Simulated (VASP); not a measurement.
Runs of VASP 6.6.1 on LuSe. It takes space group Fm-3m (No. 225, cubic). Conventional cell: a = 5.576 Å, b = 5.576 Å, c = 5.576 Å, α = 90.00°, β = 90.00°, γ = 90.00°. Around Lu (site symmetry m-3m) lie 6 Se at 2.79 Å. Around Se (site symmetry m-3m) lie 6 Lu at 2.79 Å. 

```tsv
task	cell	gap on the mesh (eV)	pressure (GPa)
single point	as given	none	3.1
electric field gradients	z stretched by -4 % at fixed volume, crystal datasets	none	4.4
electric field gradients	atom 2 (Se) moved by [0.046188, 0.046188, 0.046188] A, crystal datasets	none	(a)
single point	z stretched by -4 % at fixed volume	none	4.4
```

Alike in all rows: level PBE; potentials or basis VASP PAW PBE potentials, release 64 (Lu, Se); no spin polarisation; k mesh 9 × 9 × 9; cutoff (eV) 520; smearing fermi-dirac 0.02 eV.

**Question.** Fill in the values left out.

**Answer.** (a) 3.7.

A k mesh can miss the band edges, and the runs leave out spin-orbit coupling on Lu, Se.

A gap of «none» marks a metal or a gap under the smearing width.

Timing: 4 timed runs behind this (inputs of 2 atoms) needed 93 s to 2.5 min of wall time each, on one MPI rank of Intel Xeon Platinum 8375C (Ice Lake). Launch command: `mpirun -np 1 vasp_std > vasp.out`. The hosts were shared, so the times are rough.
